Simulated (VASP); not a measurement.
Set up this calculation in VASP 6.6.1, as the native input.

- Task: single point
- Functional: PBE
- Potentials or basis: VASP PAW PBE potentials, release 64 (Ti_sv, Co)
- Cutoff: 520 eV
- k mesh: 10 × 10 × 10
- Occupations: gaussian, width 0.1 eV
- Spin: collinear spin, typed start
- Starting moments: [-0.3, -0.3, 0.86, 0.86, 0.86, 0.86] μB
- Dipole correction: no
- Further INCAR settings: ALGO = Fast; EDIFF = 1e-06; NBANDS = 43

The structure of TiCo2 lies in POSCAR:

```
TiCo2
1.0
    0.0000000000      3.3288328674      3.3288328674
    3.3288328674      0.0000000000      3.3288328674
    3.3288328674      3.3288328674      0.0000000000
Ti Co
2 4
Direct
    0.5000000000      0.5000000000      0.5000000000
    0.7500000000      0.7500000000      0.7500000000
    0.1250000000      0.1250000000      0.1250000000
    0.6250000000      0.1250000000      0.1250000000
    0.1250000000      0.1250000000      0.6250000000
    0.1250000000      0.6250000000      0.1250000000
```

One way to write it, as run:

INCAR

```
SYSTEM = TiCo2
PREC = Accurate ; ENCUT = 520
EDIFF = 1E-6 ; ISMEAR = 0
SIGMA = 0.1 ; LREAL = .FALSE.
LASPH = .TRUE. ; NELM = 150
ALGO = Fast ; ISIF = 2
LWAVE = .FALSE. ; LCHARG = .FALSE.
ISPIN = 2 ; MAGMOM = -0.3 -0.3 0.86 0.86 0.86 0.86
LORBIT = 11 ; LMAXMIX = 4
GGA = PE ; NBANDS = 43
```

KPOINTS

```
Automatic mesh
0
G
  10 10 10
  0 0 0
```

Potentials or basis: VASP PAW PBE potentials, release 64 (Ti_sv, Co).

Launch:

```sh
$ cat potpaw_PBE.64/Ti_sv/POTCAR potpaw_PBE.64/Co/POTCAR > POTCAR
$ mpirun -np 1 vasp_std > vasp.out
```

Results of the run:

- Pressure: -1.6 GPa
- Band gap on the k mesh: none (metal or under the smearing width)
- Net moment: 1.27 μB per cell
- Site moments: Ti -0.17; Co +0.43 μB
- Valence electrons inside the program's atomic spheres: Ti 10.20; Co 8.43

It took 6.3 min on 1 thread of Intel(R) Xeon(R) 6975P-C (Granite Rapids), on a shared host, peak memory 0.38 GiB.
